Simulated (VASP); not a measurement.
The system is RbBi2.

```
Rb Bi
1.0
     0.00000    4.75754    4.75754
     4.75754    0.00000    4.75754
     4.75754    4.75754    0.00000
Rb Bi
2 4
Direct
  0.50000 0.50000 0.50000
  0.75000 0.75000 0.75000
  0.62500 0.12500 0.12500
  0.12500 0.12500 0.12500
  0.12500 0.12500 0.62500
  0.12500 0.62500 0.12500
```

The cell is a database's computed one.

Base run:

| Quantity | Value |
| --- | --- |
| Program | VASP 6.6.1 |
| Functional | PBE |
| Potentials or basis | VASP PAW PBE potentials, release 64 (Rb_sv, Bi_d) |
| Cutoff | 520 eV |
| k mesh | 8 × 8 × 8 |
| Occupations | methfessel-paxton, width 0.1 eV |
| Spin | no spin polarisation |

Its results: pressure 1.9 GPa.

After a change of settings the same cell gave: pressure 1.2 GPa. Which change was it?
A. functional from PBE to LDA; potentials or basis from VASP PAW PBE potentials, release 64 (Rb_sv, Bi_d) to VASP PAW LDA potentials, release 64 (Rb_sv, Bi_d)
B. functional from PBE to r2SCAN
C. spin from no spin polarisation to spin-orbit coupling, no magnetisation

B.

Caveats: the PAW data sets were made with another functional, which shifts forces and pressure a little (some runs).

Cost: 5 timed runs behind this (inputs of 6 atoms) needed 2.8 to 31 min of wall time each (median 4.4 min), on 4 MPI ranks of Intel Xeon 6975P-C (Granite Rapids). For example: LDA band structure, 4.3 min; PBE band structure with spin-orbit coupling, 31 min. The times give a sense of scale, and aren't a controlled comparison. The hosts were shared, so the times are rough.
